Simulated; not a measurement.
## HfS2: energy along a strain

HfS2, P-3m1, a = 3.606 Å, c = 5.770 Å. The program: PBE+D3(BJ), PAW, 420 eV, Γ-centred 12×12×6 mesh on 3 atoms, Gaussian smearing 0.05 eV; no spin polarisation. Cell vectors (Å): 3.606 0.000 0.000; -1.803 3.123 0.000; 0.000 0.000 5.770. The cell is strained by x per cent times the pattern (0 1 0 0 0 0) in the order xx yy zz yz xz xy (engineering shears), with fractional coordinates held. y is the free energy over the start, V0 = 21.659 Å³/atom. Points with a strain past 8.5 % were computed too (5) and aren't used here.

| x (%) | y (meV/atom) |
| --- | --- |
| -7.50 | ? |
| -3.75 | 19.49 |
| 0.00 | 0.00 |
| 3.75 | 16.85 |
| 7.50 | 62.41 |

Fit y = c2 x² + c3 x³ to the other rows, get the stiffness along the pattern, and predict the missing energy.

Least squares on the rows shown. y = 1.2931 x² − 0.024495 x³. The clamped-ion stiffness p·C·p = 2 × 12.93 eV × 160.2 / 21.659 Å³ = 191 GPa, which is C22 in these axes. At x = -7.50 the fit asked for gives 83.07 meV/atom. The run gave 84.30 meV/atom, so the fit is 1.23 meV/atom too low, 1.5 % of the span of the series, against an rms of 0.03 meV/atom on the fitted rows. The row lies outside the fitted range. With a term in x⁴ added, a fit to the same known rows (none to spare) predicts 83.53 meV/atom, which recovers part of the miss; the known rows don't hold the rest.

Spin–orbit coupling is left out, which can shift energies with elements as heavy as these.

Run times: 10 of the runs behind this (PBE+D3(BJ) single point; inputs of 3 atoms) took 3.9 to 6.3 s of wall time each (median 5 s), on 1 to 2 threads of AMD EPYC 9R45 (Zen 5) or Arm Neoverse V1. Launch command of the longest: `dft run input.yaml --threads 1 --pin off --max-ram 2560MiB --backend cpu --events-out ev --progress --plain --runs-dir out`. The hosts were shared with other jobs. The program was a development build.
